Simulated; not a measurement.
A first try at cell relaxations under several functionals of PbO2, space group Fm-3m, using the DFT code, driven from Python.

Script `lattice_pbo2.py`:
```python
"""Relaxed cell of PbO2 under several functionals."""

import dft
import numpy as np

def edges_and_angles(cell):
    cell = np.asarray(cell)
    a, b, c = np.linalg.norm(cell, axis=1)
    cosines = cell[1] @ cell[2] / (b * c), cell[0] @ cell[2] / (a * c), cell[0] @ cell[1] / (a * b)
    return (a, b, c, *np.degrees(np.arccos(cosines)))

structure = (
    dft.Lattice.from_parameters(3.634529, 3.634529, 3.634529, alpha=60.0, beta=60.0, gamma=60.0)
    .atom("Pb", (0.0, 0.0, 0.0))
    .atom("O", (0.25, 0.25, 0.25))
    .atom("O", (0.75, 0.75, 0.75))
)

base = structure.calculation()
base = base.basis(450)
base = base.kpoints(8, 8, 8)
base = base.occupations(dft.OccupationsMethod.FIXED)
base = base.relax(cell=True, force_tolerance=0.02)

levels = [("lda", "none"), ("r2scan", "rvv10"), ("r2scan", "none")]
print("level            a       b       c    alpha   beta  gamma  V/atom  steps")
for name, dispersion in levels:
    seen = []
    run = base.functional(name, dispersion=dispersion).session().plan()
    out = run.execute(on_event=lambda e: seen.append(e) if e["event"] == "relax_step" else None)
    cell = out.lattice.cell_ang
    label = name if dispersion == "none" else f"{name}+{dispersion}"
    print("{:13s} {:7.4f} {:7.4f} {:7.4f} {:6.2f} {:6.2f} {:6.2f}".format(label, *edges_and_angles(cell)), f"{abs(np.linalg.det(cell)) / len(out.lattice.sites):7.3f} {len(seen):5d}")
```

Output of `python lattice_pbo2.py`:
```text
level            a       b       c    alpha   beta  gamma  V/atom  steps
RunWarning: iter 1: σ=0 fill of 13 bands saw a band overlap (occupied 12.2180 eV > unoccupied 10.5900 eV) — on an unconverged iterate often a transient of an unconverged empty band; one that stands at the close is told there (band_overlap_at_count); if the [...]
RunWarning: a fill by count may have filled part of one level: at k-index 0 the highest filled band, 9.177411 eV, and the lowest empty band, 9.177411 eV, stand 1.776e-15 eV apart, within the solve's uncertainty, 5.477e-6 eV. If they are one level, whatever [...]
RunWarning: the bands overlap at the fill by count (13 filled at each k-point of a channel): the highest filled level, 10.583850 eV at k-index 28, stands 1.4064 eV over the lowest empty one, 9.177411 eV at k-index 0, so that a fill of the lowest levels lies [...]
RunWarning: this SCF's forces and stress, whichever it reports, may be less accurate than they should be. Ahead of them the orbitals were solved, by the loop's own last solve, its closing phase or the close (the residual-converged pass), until each band's [...]
lda            3.7292  3.7292  3.7292  60.00  60.00  60.00  12.224     7
DeckWarning: basis.ecutwfc = 450 eV is below the records' recommended 500 eV, and the density's cutoff is lower with it unless basis.ecutrho_ratio is high enough to keep the records' density cutoff: compare with a run at a higher cutoff
r2scan+rvv10   3.7468  3.7468  3.7468  60.00  60.00  60.00  12.398     7
r2scan         3.7596  3.7596  3.7596  60.00  60.00  60.00  12.525     7
```
(Warnings from the package without file and line, shortened, repeats left out.)

The script ran to its end, but the result can't be trusted. Why?

The fault: fixed occupations, though the bands overlap at this level of theory. The correction:

`lattice_pbo2.py`:
```python
"""Relaxed cell of PbO2 under several functionals."""

import dft
import numpy as np

def edges_and_angles(cell):
    cell = np.asarray(cell)
    a, b, c = np.linalg.norm(cell, axis=1)
    cosines = cell[1] @ cell[2] / (b * c), cell[0] @ cell[2] / (a * c), cell[0] @ cell[1] / (a * b)
    return (a, b, c, *np.degrees(np.arccos(cosines)))

structure = (
    dft.Lattice.from_parameters(3.634529, 3.634529, 3.634529, alpha=60.0, beta=60.0, gamma=60.0)
    .atom("Pb", (0.0, 0.0, 0.0))
    .atom("O", (0.25, 0.25, 0.25))
    .atom("O", (0.75, 0.75, 0.75))
)

base = structure.calculation()
base = base.basis(450)
base = base.kpoints(8, 8, 8)
base = base.occupations("fermi_dirac", width=0.05)
base = base.relax(cell=True, force_tolerance=0.02)

levels = [("lda", "none"), ("r2scan", "rvv10"), ("r2scan", "none")]
print("level            a       b       c    alpha   beta  gamma  V/atom  steps")
for name, dispersion in levels:
    seen = []
    run = base.functional(name, dispersion=dispersion).session().plan()
    out = run.execute(on_event=lambda e: seen.append(e) if e["event"] == "relax_step" else None)
    cell = out.lattice.cell_ang
    label = name if dispersion == "none" else f"{name}+{dispersion}"
    print("{:13s} {:7.4f} {:7.4f} {:7.4f} {:6.2f} {:6.2f} {:6.2f}".format(label, *edges_and_angles(cell)), f"{abs(np.linalg.det(cell)) / len(out.lattice.sites):7.3f} {len(seen):5d}")
```

The mended script runs so:

```console
$ python lattice_pbo2.py
level            a       b       c    alpha   beta  gamma  V/atom  steps
lda            3.7306  3.7306  3.7306  60.00  60.00  60.00  12.238     7
DeckWarning: basis.ecutwfc = 450 eV is below the records' recommended 500 eV, and the density's cutoff is lower with it unless basis.ecutrho_ratio is high enough to keep the records' density cutoff: compare with a run at a higher cutoff
r2scan+rvv10   3.7469  3.7469  3.7469  60.00  60.00  60.00  12.399     7
r2scan         3.7598  3.7598  3.7598  60.00  60.00  60.00  12.527     7
```
(Warnings from the package without file and line.)

What to keep in mind:
- The cutoff lies under the one recommended for these potentials in some of the runs.
- Forces vanish by symmetry, so the ions can't move, and the end may be a saddle.
- Dispersion corrections can be off by several per cent in the lattices of metals, and by several GPa in the pressure at a fixed cell.
- For a metal this k-point mesh is coarse: on a finer one energies can move by several to tens of meV an atom and pressures by half a GPa or more, differences at one mesh by less.
- Edges and angles are those of the cell as typed, here a primitive one, not of the conventional cell.
- Spin-orbit coupling, which matters for elements this heavy, is left out.
- The starting cell is as deposited in a crystallographic database; the results hold for this polymorph, which needn't be the stable one.
- Hardware and time: 56 s on 1 thread of Arm Neoverse V1, on a shared host, peak memory 0.54 GiB.
